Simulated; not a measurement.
Crystal: Ga2AsP.

```
CELL_PARAMETERS angstrom
1.96511 1.13456 6.41726
-1.96511 1.13456 6.41726
0.00000 -2.26911 6.41726
ATOMIC_POSITIONS crystal
As 0.87507 0.87507 0.87507
Ga 0.49751 0.49751 0.49751
Ga 0.00244 0.00244 0.00244
P 0.37498 0.37498 0.37498
```

The cell comes from a database or a generator and needn't be the stable form of this composition.

Base run:

```yaml
Program: an electronic-structure code
Functional: r2SCAN
Potentials_or_basis: all-electron LAPW, scalar-relativistic
Cutoff: 299 eV
Density_cutoff: 1195 eV
Basis_error_allowed: 0.002 eV/atom
k_mesh: 8 × 8 × 8
Occupations: fermi-dirac, width 0.05 eV
Spin: no spin polarisation
```

Its results: band gap on the k mesh 1.46 eV, direct; pressure 0.1 GPa; largest force 0.017 eV/Å.

Q: The run is repeated on the same cell with these changes: functional from r2SCAN to LDA. What comes out?

A: Band gap on the k mesh 0.79 eV, direct; pressure -2.5 GPa; largest force 0.008 eV/Å.

r2SCAN gives the wider gap, since meta-GGAs in the generalised Kohn-Sham scheme recover part of the derivative discontinuity.

Not every run made on this cell is shown here.

Wall-clock times with 4 atoms in the input: LDA band structure, 67 s; r2SCAN band structure, 72 s. They ran on 2 threads of Arm Neoverse V2. Each time covers all that its run computed. The hosts were shared, so the times are rough. The program was a development build.
